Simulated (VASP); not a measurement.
# X-ray absorption at a core edge: assorted systems

PBE, X-ray absorption, supercell core hole, VASP 6.6.1. Shell: 1s; Electrons taken from the shell: 1; Excited electron: added to the valence; Approximation: final. Cutoff, mesh and other numerical settings are chosen for each system.

| System | Space group | Element with the hole | k mesh | CH_AMPLIFICATION | Onset on the program's own scale (eV) | Main peak above the onset (eV) |
|---|---|---|---|---|---|---|
| Be | P6_3/mmc | Be | 4 × 4 × 5 | 640 | 113.0 | 12.6 |
| MgB₂ | P6/mmm | Mg | 4 × 4 × 5 | 540 | ? | ? |
| C | P6_3/mmc | C | 3 × 3 × 2 | 720 | 287.6 | 1.2 |
| C | Fd-3m | C | 6 × 6 × 6 | 540 | 287.6 | 1.5 |
| WC | P-6m2 | C | 2 × 2 × 3 | 360 | 287.6 | 1.4 |
| BN | F-43m | B | 6 × 6 × 6 | 540 | 195.4 | 1.4 |
| AlN | P6_3mc | N | 4 × 4 × 4 | 720 | 394.9 | 3.5 |

What does the same calculation give for MgB₂?

## Answer

Onset on the program's own scale (eV): 1269.1; Main peak above the onset (eV): 1.5.

## Input for WC (P-6m2)

INCAR:
```
GGA = PE ; PREC = Normal
ENCUT = 450 ; EDIFF = 1E-5
LREAL = Auto ; LASPH = True
ALGO = Normal ; NELM = 120
LWAVE = False ; LCHARG = False
ISMEAR = 0 ; SIGMA = 0.1
ICORELEVEL = 2 ; CLNT = 1
CLN = 1 ; CLL = 0
CLZ = 1 ; CH_LSPEC = True
CH_SIGMA = 0.3 ; CH_NEDOS = 2000
CH_AMPLIFICATION = 360.0 ; NBANDS = 429
```

KPOINTS:
```
k-points
0
Gamma
  2 2 3
```

POSCAR:
```
WC
1.0
    8.7195000000      0.0000000000      0.0000000000
   -4.3597500000      7.5513085083      0.0000000000
    0.0000000000      0.0000000000      5.6732000000
C C W
1 17 18
Direct
    0.2222222222      0.1111111111      0.2500000000
    0.2222222222      0.1111111111      0.7500000000
    0.2222222222      0.4444444444      0.2500000000
    0.2222222222      0.4444444444      0.7500000000
    0.2222222222      0.7777777778      0.2500000000
    0.2222222222      0.7777777778      0.7500000000
    0.5555555556      0.1111111111      0.2500000000
    0.5555555556      0.1111111111      0.7500000000
    0.5555555556      0.4444444444      0.2500000000
    0.5555555556      0.4444444444      0.7500000000
    0.5555555556      0.7777777778      0.2500000000
    0.5555555556      0.7777777778      0.7500000000
    0.8888888889      0.1111111111      0.2500000000
    0.8888888889      0.1111111111      0.7500000000
    0.8888888889      0.4444444444      0.2500000000
    0.8888888889      0.4444444444      0.7500000000
    0.8888888889      0.7777777778      0.2500000000
    0.8888888889      0.7777777778      0.7500000000
    0.0000000000      0.0000000000      0.0000000000
    0.0000000000      0.0000000000      0.5000000000
    0.0000000000      0.3333333333      0.0000000000
    0.0000000000      0.3333333333      0.5000000000
    0.0000000000      0.6666666667      0.0000000000
    0.0000000000      0.6666666667      0.5000000000
    0.3333333333      0.0000000000      0.0000000000
    0.3333333333      0.0000000000      0.5000000000
    0.3333333333      0.3333333333      0.0000000000
    0.3333333333      0.3333333333      0.5000000000
    0.3333333333      0.6666666667      0.0000000000
    0.3333333333      0.6666666667      0.5000000000
    0.6666666667      0.0000000000      0.0000000000
    0.6666666667      0.0000000000      0.5000000000
    0.6666666667      0.3333333333      0.0000000000
    0.6666666667      0.3333333333      0.5000000000
    0.6666666667      0.6666666667      0.0000000000
    0.6666666667      0.6666666667      0.5000000000
```

Commands:
```
cat potpaw_PBE.64/C_GW/POTCAR potpaw_PBE.64/C_GW/POTCAR potpaw_PBE.64/W_sv_GW/POTCAR > POTCAR
mpirun -np 4 vasp_std > vasp.out
```

Cost: 7 timed runs behind this (inputs of 36 to 72 atoms) took 2.1 to 29 min of wall time each (median 2.7 min), on 4 MPI ranks of various AMD EPYC and Intel Xeon processors. The hosts were shared with other jobs.
